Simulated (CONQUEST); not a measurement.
# CsH (Pm-3m) in CONQUEST: equation of state

How stiff is CsH in PBE, and what volume does it want? The cell is scaled to several volumes.

Everything below comes from runs of CONQUEST 1.3. Logs are shortened: lines on timing, memory, paths and dates and some standing lists are left out, and cuts for length are marked.

## (1) Starting point

The structure is cubic, space group Pm-3m (No. 221). The conventional cell has a = 3.818 Å, b = 3.818 Å, c = 3.818 Å, α = 90.00°, β = 90.00°, γ = 90.00°. Cs (site symmetry m-3m) has 8 H at 3.31 Å as nearest neighbours. Around H (site symmetry m-3m) lie 8 Cs at 3.31 Å.

The cell comes from a database or a generator and needn't be the stable form of this composition.

## (2) Equation of state, PBE, 26.17 Å³/atom (volume scaled by 0.94)

Conquest_input

```
IO.Title CsH
IO.Coordinates coords.dat
IO.FractionalAtomicCoords T
IO.Iprint 2
IO.Iprint_init 1
General.NumberOfSpecies 2
General.PseudopotentialType hamann
AtomMove.TypeOfRun static
AtomMove.FullStress T
Grid.PointsAlongX 36
Grid.PointsAlongY 36
Grid.PointsAlongZ 36
DM.SolutionMethod diagon
Diag.MPMesh T
Diag.GammaCentred T
Diag.MPMeshX 7
Diag.MPMeshY 7
Diag.MPMeshZ 7
Diag.kT 0.00183747
minE.SCTolerance 1e-6
SC.MaxIters 100
IO.AtomChargeOutput T
%block ChemicalSpeciesLabel
1 132.910 Cs
2 1.010 H
%endblock
```

coords.dat

```
    7.0684449106     0.0000000000     0.0000000000
    0.0000000000     7.0684449106     0.0000000000
    0.0000000000     0.0000000000     7.0684449106
2
  0.0000000000   0.0000000000   0.0000000000 1 T T T
  0.5000000000   0.5000000000   0.5000000000 2 T T T
```

Potentials or basis: PseudoDojo NC PBE, DZP, grid of 36 × 36 × 36 points.

Run with:

```bash
> Conquest
```

Log:

```text
Simulation cell dimensions:     7.0684 a0 x     7.0684 a0 x     7.0684 a0

      Atomic coordinates (a0)
         Atom         X         Y         Z  Species
            1    0.0000    0.0000    0.0000        1
            2    3.5342    3.5342    3.5342        2

WARNING: matrix size is a prime number      19

WARNING: prime: set block_size_c = block_size_r = 1

         Monkhorst-Pack mesh:   7 x   7 x   7 gamma-centred
        This calculation includes non-local pseudopotentials,
         with a maximum core radius of     12.36898661

    Job title: CsH
    Job to be run: static calculation

    Ground state search:
      Support functions represented with PAO basis
      1:1 PAO to SF mapping
      Non-spin-polarised electrons
      Solving for the K matrix using diagonalisation
      Using Fermi-Dirac smearing

    Integration grid size:     36 x   36 x   36

    Integration grid spacing:  0.196 a0 x 0.196 a0 x 0.196 a0

    Number of species:  2
    --------------------------------------------------------
    |   #  mass (au)  Charge (e)  SF Rad (a0)  NSF  Label  |
    --------------------------------------------------------
    |   1    132.910       9.000       12.566   14  Cs     |
    |   2      1.010       1.000        7.068    5  H      |
    --------------------------------------------------------
          SCF tolerance:                 0.00000100
          SCF iterations:               100

    The functional used will be GGA PBE96

           radial cut-off to be used is taken to be max PAO cut-off radius for this species:   12.368987

           greatest ang. mom. for making density from PAOs:  2

           radial cut-off to be used is taken to be max PAO cut-off radius for this species:    6.727264

           greatest ang. mom. for making density from PAOs:  1
    Minimum blocs/proc is      729. Maximum blocs/proc is      729
    set_atom_dens: In set_atomic_density, electrons :      10.000000000000
 matrix_size & matrix_size_padH =           19          19

    Screened ion int: energy:     -16.049302013256 Ha

    new_SC_potl: Starting.  Tolerance:  0.10000E-05

    PulayMixSC: Starting Pulay mixing, A_up =  0.500 A_dn =  0.500
    PulayMixSC: Spin non-polarised calculation.
          Harris-Foulkes Energy            :       -23.992214404207033 Ha
          (TS=0 as O(N) or entropic contribution is negligible)
          DFT Total Energy                 :       -23.933873136293766 Ha
          Total number of electrons        :         9.999999999999943
    PulayMixSC: Pulay iteration     1 residual:              0.97660E-02
          Harris-Foulkes Energy            :       -23.959766768018785 Ha
          (TS=0 as O(N) or entropic contribution is negligible)
          DFT Total Energy                 :       -23.959223167379704 Ha
          Total number of electrons        :        10.000013812517926
    PulayMixSC: Pulay iteration     2 residual:              0.12764E-02
          Harris-Foulkes Energy            :       -23.959555829708627 Ha
          (TS=0 as O(N) or entropic contribution is negligible)
          DFT Total Energy                 :       -23.959642258893702 Ha
          Total number of electrons        :        10.000039811090886
    PulayMixSC: Pulay iteration     3 residual:              0.83494E-03
          Harris-Foulkes Energy            :       -23.959649158996626 Ha
          (TS=0 as O(N) or entropic contribution is negligible)
          DFT Total Energy                 :       -23.959647152587625 Ha
          Total number of electrons        :        10.000069898990661
    PulayMixSC: Pulay iteration     4 residual:              0.64035E-04
          Harris-Foulkes Energy            :       -23.959648486705603 Ha
          (TS=0 as O(N) or entropic contribution is negligible)
          DFT Total Energy                 :       -23.959647961354840 Ha
          Total number of electrons        :        10.000070424133986
    PulayMixSC: Pulay iteration     5 residual:              0.36013E-04
          Harris-Foulkes Energy            :       -23.959648253768357 Ha
          (TS=0 as O(N) or entropic contribution is negligible)
          DFT Total Energy                 :       -23.959648253929949 Ha
          Total number of electrons        :        10.000070657426363
    PulayMixSC: Pulay iteration     6 residual:              0.84093E-06
    PulayMixSC: Reached SCF tolerance of  0.84093E-06 after      6 iterations
      | Number of electrons      =        10.000071
      |* band energy as 2Tr[K.H] =        -5.993987244844387 Ha
      |  screened ion-ion energy =       -16.049302013256270 Ha
      |  Ha correction           =         0.212110610438344 Ha
      |  XC correction           =        -2.128471855425479 Ha
      |* Harris-Foulkes energy   =       -23.959648253768357 Ha
      |* DFT total energy        =       -23.959648253929949 Ha
      |  estimated accuracy      =         0.000000000161592 Ha

    force: Forces on atoms (Ha/a0)
    force:  Atom   X              Y              Z
    force:     1   0.0000000000   0.0000000000   0.0000000000
    force:     2  -0.0000000000  -0.0000000000   0.0000000000

    force: Maximum force :        0.00000000(Ha/a0) on atom         1 in z direction
    force: Force Residual:        0.00000000 Ha/a0
    force: Total stress:         -1.84648386     0.00000000     0.00000000 GPa
                             0.00000000    -1.84648386     0.00000000
                             0.00000000     0.00000000    -1.84648386
    force: Average pressure:      1.84648386 GPa

    force: Finished force
    get_E_and_F: Change in energy during last step of electronic optimisation:  0.23294E-06

    BIBLIOGRAPHY: Please consider citing the following references in the conquest.bib file

    CONQUEST:         Bowler2002pt, Miyazaki2004, Nakata2020
    Basis:            Bowler2019
    DM:               Bowler:2006xr
    Pseudopotentials: Hamann2013, Bowler2019
    XC functional:    Perdew1996

    Warnings written to file Conquest_warnings; please check
```

Run time: 31 s. Hardware: 1 thread of AMD EPYC 9R45 (Zen 5), shared host; peak memory 0.63 GiB.

Results:

```
Free energy            : -651.9752 eV
Pressure               : 1.8 GPa
Band gap on the k mesh : 3.10 eV, direct
Mulliken charges       : Cs +0.47; H -0.47 e
```

Caveat: Mulliken charges move with the basis; spin-orbit coupling is left out, which moves the levels of the heavy elements; an odd mesh through Γ misses points on the zone boundary, where band edges often lie; the basis of atomic orbitals isn't converged, which shifts pressures, moduli and gaps.

## (3) Equation of state, PBE, 26.72 Å³/atom (volume scaled by 0.96)

Conquest_input is that of step 2.

coords.dat

```
    7.1182243316     0.0000000000     0.0000000000
    0.0000000000     7.1182243316     0.0000000000
    0.0000000000     0.0000000000     7.1182243316
2
  0.0000000000   0.0000000000   0.0000000000 1 T T T
  0.5000000000   0.5000000000   0.5000000000 2 T T T
```

Potentials or basis: PseudoDojo NC PBE, DZP, grid of 36 × 36 × 36 points.

Run with:

```bash
> Conquest
```

Wall time 32 s (1 thread of AMD EPYC 9R45 (Zen 5), shared host); peak memory 0.63 GiB.

It converged, with:

| Property | Result |
| --- | --- |
| Free energy | -651.9862 eV |
| Pressure | 1.4 GPa |
| Band gap on the k mesh | 3.10 eV, direct |
| Mulliken charges | Cs +0.47; H -0.47 e |

Caveat: Mulliken charges move with the basis; spin-orbit coupling is left out, which moves the levels of the heavy elements; an odd mesh through Γ misses points on the zone boundary, where band edges often lie; the basis of atomic orbitals isn't converged, which shifts pressures, moduli and gaps.

## (4) Equation of state, PBE, 27.28 Å³/atom (volume scaled by 0.98)

Conquest_input is that of step 3.

coords.dat

```
    7.1673170854     0.0000000000     0.0000000000
    0.0000000000     7.1673170854     0.0000000000
    0.0000000000     0.0000000000     7.1673170854
2
  0.0000000000   0.0000000000   0.0000000000 1 T T T
  0.5000000000   0.5000000000   0.5000000000 2 T T T
```

Run with:

```bash
> Conquest
```

Wall time 34 s (1 thread of AMD EPYC 9R45 (Zen 5), shared host); peak memory 0.62 GiB.

It converged, with:

| Item | Value |
| --- | --- |
| Free energy | -651.9941 eV |
| Pressure | 1.0 GPa |
| Band gap on the k mesh | 3.04 eV, indirect (least direct gap 3.10 eV) |
| Mulliken charges | Cs +0.47; H -0.47 e |

Caveat: Mulliken charges move with the basis; spin-orbit coupling is left out, which moves the levels of the heavy elements; an odd mesh through Γ misses points on the zone boundary, where band edges often lie; the basis of atomic orbitals isn't converged, which shifts pressures, moduli and gaps.

## (5) Equation of state, PBE, 27.84 Å³/atom

Conquest_input is that of step 4.

coords.dat

```
    7.2157463725     0.0000000000     0.0000000000
    0.0000000000     7.2157463725     0.0000000000
    0.0000000000     0.0000000000     7.2157463725
2
  0.0000000000   0.0000000000   0.0000000000 1 T T T
  0.5000000000   0.5000000000   0.5000000000 2 T T T
```

Run with:

```bash
> Conquest
```

Wall time 32 s (1 thread of AMD EPYC 9R45 (Zen 5), shared host); peak memory 0.6 GiB.

The run converged. Its results:

```
Free energy            : -652.0001 eV
Pressure               : 0.7 GPa
Band gap on the k mesh : 2.99 eV, indirect (least direct gap 3.10 eV)
Mulliken charges       : Cs +0.47; H -0.47 e
```

Caveat: Mulliken charges move with the basis; spin-orbit coupling is left out, which moves the levels of the heavy elements; an odd mesh through Γ misses points on the zone boundary, where band edges often lie; the basis of atomic orbitals isn't converged, which shifts pressures, moduli and gaps.

## (6) Equation of state, PBE, 28.39 Å³/atom (volume scaled by 1.02)

Conquest_input is that of step 5.

coords.dat

```
    7.2635341649     0.0000000000     0.0000000000
    0.0000000000     7.2635341649     0.0000000000
    0.0000000000     0.0000000000     7.2635341649
2
  0.0000000000   0.0000000000   0.0000000000 1 T T T
  0.5000000000   0.5000000000   0.5000000000 2 T T T
```

Potentials or basis: PseudoDojo NC PBE, DZP, grid of 36 × 36 × 36 points.

Run with:

```bash
> Conquest
```

It took 31 s on 1 thread of AMD EPYC 9R45 (Zen 5), shared host; peak memory 0.6 GiB.

The run converged. Its results:

* Free energy: -652.0037 eV
* Pressure: 0.4 GPa
* Band gap on the k mesh: 2.93 eV, indirect (least direct gap 3.10 eV)
* Mulliken charges: Cs +0.46; H -0.46 e

Caveat: Mulliken charges move with the basis; spin-orbit coupling is left out, which moves the levels of the heavy elements; an odd mesh through Γ misses points on the zone boundary, where band edges often lie; the basis of atomic orbitals isn't converged, which shifts pressures, moduli and gaps.

## (7) Equation of state, PBE, 28.95 Å³/atom (volume scaled by 1.04)

Conquest_input is that of step 6.

coords.dat

```
    7.3107012929     0.0000000000     0.0000000000
    0.0000000000     7.3107012929     0.0000000000
    0.0000000000     0.0000000000     7.3107012929
2
  0.0000000000   0.0000000000   0.0000000000 1 T T T
  0.5000000000   0.5000000000   0.5000000000 2 T T T
```

Run with:

```bash
> Conquest
```

Run time: 30 s. Hardware: 1 thread of AMD EPYC 9R45 (Zen 5), shared host; peak memory 0.58 GiB.

It converged, with:

| Property | Result |
| --- | --- |
| Free energy | -652.0054 eV |
| Pressure | 0.2 GPa |
| Band gap on the k mesh | 2.88 eV, indirect (least direct gap 3.11 eV) |
| Mulliken charges | Cs +0.46; H -0.46 e |

Caveat: Mulliken charges move with the basis; spin-orbit coupling is left out, which moves the levels of the heavy elements; an odd mesh through Γ misses points on the zone boundary, where band edges often lie; the basis of atomic orbitals isn't converged, which shifts pressures, moduli and gaps.

## (8) Equation of state, PBE, 29.51 Å³/atom (volume scaled by 1.06)

Conquest_input is that of step 7.

coords.dat

```
    7.3572675247     0.0000000000     0.0000000000
    0.0000000000     7.3572675247     0.0000000000
    0.0000000000     0.0000000000     7.3572675247
2
  0.0000000000   0.0000000000   0.0000000000 1 T T T
  0.5000000000   0.5000000000   0.5000000000 2 T T T
```

Run with:

```bash
> Conquest
```

Wall time 27 s (1 thread of AMD EPYC 9R45 (Zen 5), shared host); peak memory 0.58 GiB.

It converged, with:

| Property | Result |
| --- | --- |
| Free energy | -652.0053 eV |
| Pressure | -0.1 GPa |
| Band gap on the k mesh | 2.83 eV, indirect (least direct gap 3.08 eV) |
| Mulliken charges | Cs +0.46; H -0.46 e |

Caveat: Mulliken charges move with the basis; spin-orbit coupling is left out, which moves the levels of the heavy elements; an odd mesh through Γ misses points on the zone boundary, where band edges often lie; the basis of atomic orbitals isn't converged, which shifts pressures, moduli and gaps.

## (9) Equation of state, PBE

Potentials or basis: PseudoDojo NC PBE, DZP, grid of 36 × 36 × 36 points.

No new run: the results of the series are fitted here.

What came out:

- Equilibrium volume: 29.20 Å³/atom
- Bulk modulus: 12.8 GPa
- Pressure derivative of the bulk modulus: 4.2 (rough: it moves with the points fitted)

Energy against volume, from the lowest point:
| volume (Å³/atom) | energy (meV/atom) |
| --- | --- |
| 26.166 | 15.07 |
| 26.723 | 9.57 |
| 27.280 | 5.63 |
| 27.837 | 2.66 |
| 28.393 | 0.83 |
| 28.950 | 0.00 |
| 29.507 | 0.06 |

Caveat: the DZP basis gives volumes some 2 % larger than converged bases do, and moduli off by several per cent; the basis of atomic orbitals isn't converged, which shifts pressures, moduli and gaps. Spin-orbit coupling is left out, which matters for the levels of Cs.
